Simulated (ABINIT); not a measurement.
Input of an ABINIT 10.8.3 (patched build) run:

Contents of run.abi:

```
ndtset 2

pp_dirpath "./"
pseudos "Zr.LDA_PW-JTH.xml, Ti.LDA_PW-JTH.xml, N.LDA_PW-JTH.xml"

acell 5.9691591681 5.9691591681 8.4275416781
rprim
     1.0000000000     0.0000000000     0.0000000000
     0.0000000000     1.0000000000     0.0000000000
     0.0000000000     0.0000000000     1.0000000000
ntypat 3
znucl 40 22 7
natom 4
typat 1 2 3 3
xred
     0.0000000000     0.0000000000     0.0000000000
     0.5000000000     0.5000000000     0.5000000000
     0.5000000000     0.5000000000     0.0000000000
     0.0000000000     0.0000000000     0.5000000000

ecut 26.0
pawecutdg 48.0

ixc 7

occopt 3
tsmear 0.00183747

nstep 100

iomode 3
prtwf 0
prteig 0
prtebands 0
prtden1 1

kptopt1 1
ngkpt1 8 8 6
nshiftk1 1
shiftk1 0.0 0.0 0.0
nband1 21
tolvrs1 1.0e-9

iscf2 -2
getden2 1
nband2 27
nbdbuf2 4
tolwfr2 1.0e-11
kptopt2 -7
ndivsm2 6
prteig2 1
prtvol2 -3
kptbounds2
     0.0000000000     0.0000000000     0.0000000000
     0.0000000000     0.5000000000     0.0000000000
     0.5000000000     0.5000000000     0.0000000000
     0.0000000000     0.0000000000     0.0000000000
     0.0000000000     0.0000000000     0.5000000000
     0.0000000000     0.5000000000     0.5000000000
     0.5000000000     0.5000000000     0.5000000000
     0.0000000000     0.0000000000     0.5000000000
```

Potentials or basis: JTH PAW LDA v2.0.

The run is started by

```console
$ mpirun --bind-to none -np 4 abinit run.abi > log 2>&1
```

Estimate the pressure.

-15.4 GPa.

What does it give for the band gap on the k mesh?

None (metal or under the smearing width).

Levels at the corners of the path, in eV from the Fermi level:
```csv
point,band 14,band 15,band 16,band 17,band 18,band 19,band 20,band 21,band 22,band 23
Γ,-3.02,-2.25,-2.25,-2.19,-0.48,-0.48,-0.45,0.66,0.82,3.07
X,-5.25,-4.67,-4.00,0.62,1.12,1.35,2.16,2.36,2.40,3.37
M,-3.06,-3.06,-2.92,-2.92,-2.56,1.49,1.90,2.06,3.11,3.11
Γ,-3.02,-2.25,-2.25,-2.19,-0.48,-0.48,-0.45,0.66,0.82,3.07
Z,-3.24,-3.09,-3.09,-2.20,-1.76,0.82,1.34,1.34,2.48,2.82
R,-5.64,-5.02,-5.01,1.35,1.46,1.65,3.41,3.60,3.61,4.68
A,-5.18,-4.23,-4.23,0.54,0.54,1.68,1.68,1.91,2.31,3.04
Z,-3.24,-3.09,-3.09,-2.20,-1.76,0.82,1.34,1.34,2.48,2.82
```

The LDA band structure behind this (4 atoms in its input) took 48 s of wall time on 4 MPI ranks of Arm Neoverse V1. The host was shared, so the time is rough.
